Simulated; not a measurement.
input.yaml for KIO3

```yaml
crystal:
  lattice:
    - [3.1016178955, 1.7907199269, 2.6214584419]
    - [-3.1016178955, 1.7907199269, 2.6214584419]
    - [0.0, -3.5814398538, 2.6214584419]
  atoms:
    - { symbol: K, position: [0.00833647, 0.00833647, 0.00833647] }
    - { symbol: I, position: [0.50685166, 0.50685166, 0.50685166] }
    - { symbol: O, position: [0.54541625, 0.54541625, 0.09908368] }
    - { symbol: O, position: [0.09908368, 0.54541625, 0.54541625] }
    - { symbol: O, position: [0.54541625, 0.09908368, 0.54541625] }
basis:
  ecutwfc: 420
kpoints:
  mp_grid: { grid: [3, 3, 3] }
hamiltonian:
  xc: pbe
scf:
  occupations: { method: gaussian, width: 0.1 }
  mixing: { preconditioner: resta }
  max_iter: 70
output:
  forces: true
  stress: true
  eigenvalues: true
```

Command:

```bash
dft run input.yaml --threads 1 --pin off --max-ram 1331MiB --backend cpu --events-out ev --progress --plain --runs-dir out
```

From the log (HF is the Harris–Foulkes energy, dr2 the density residual in eV):

```text
Pseudopotential: K, paw, valence charge 9, recommended cutoff 420 eV (normal)
Pseudopotential: I, paw, valence charge 17, recommended cutoff 420 eV (normal)
Pseudopotential: O, paw, valence charge 6, recommended cutoff 420 eV (normal)
Crystal: 5 atoms, lattice volume = 87.360 Å³
Basis set: ecut = 420 eV, 1743 PW (Γ), exchange–correlation on 60×60×60 points (8 copies of the dense FFT grid, shifted against one another)
Bands: 27, of which v1, the nominal top of the filled ones, is band 22 counted from 1 (21 counted from 0)
Symmetry: 6 space group operations
Space group: R3m (ITA 160), of the structure as read, at distance tolerance 4.4e-5 Å
k-points: 6 of 27 (time reversal used)
Initial density: superposition of atomic densities, corrected by the library's trained network
SCF iter   1: HF=-10750.164867 eV  Δρ=2.47e-3  dr2=2.55e-3
SCF iter   2: HF=-10750.165301 eV  Δρ=1.16e-3  dr2=4.37e-4
SCF iter   3: HF=-10750.165839 eV  Δρ=3.89e-4  dr2=6.54e-5
SCF iter   4: HF=-10750.165962 eV  Δρ=1.12e-4  dr2=9.24e-6
SCF iter   5: HF=-10750.165969 eV  Δρ=4.57e-5  dr2=1.71e-6
SCF iter   6: HF=-10750.165971 eV  Δρ=1.17e-5  dr2=1.22e-7
SCF iter   7: F=-10750.165971 eV  HF=-10750.165971 eV  Δρ=2.36e-6  dr2=4.44e-9
SCF 1 converged in 7 iterations: F = -10750.165971 eV  dr2 = 4.44e-9
SCF converged after 7 iterations
Free energy (F): -10750.165971 eV
E sigma→0 (E₀):  -10750.165971 eV
Fermi energy:    7.164638 eV
--- Forces (eV/Å), atoms counted from 1 ---
  atom   1  K      0.00000000     0.00000000    -0.01482386
  atom   2  I      0.00000000     0.00000000     1.06400599
  atom   3  O      0.00000000     0.78680030    -0.34972881
  atom   4  O     -0.68138904    -0.39340015    -0.34972881
  atom   5  O      0.68138904    -0.39340015    -0.34972881
--- Stress (GPa, compression-positive) ---
        4.599338       0.000000      -0.000000
        0.000000       4.599338       0.000000
       -0.000000       0.000000       3.188805
  P = ⅓ Tr σ = 4.1292 GPa (41.292 kbar)
```

The inputs are trials, many of them unsound on purpose. Their numbers show the effect of the settings and aren't properties of the material.

Timing: of two timed runs behind this (PBE single point; inputs of 5 atoms), the shorter took 2.6 s of wall time and the longer 3.1 s, on one thread (processor not recorded). The program was a development build.
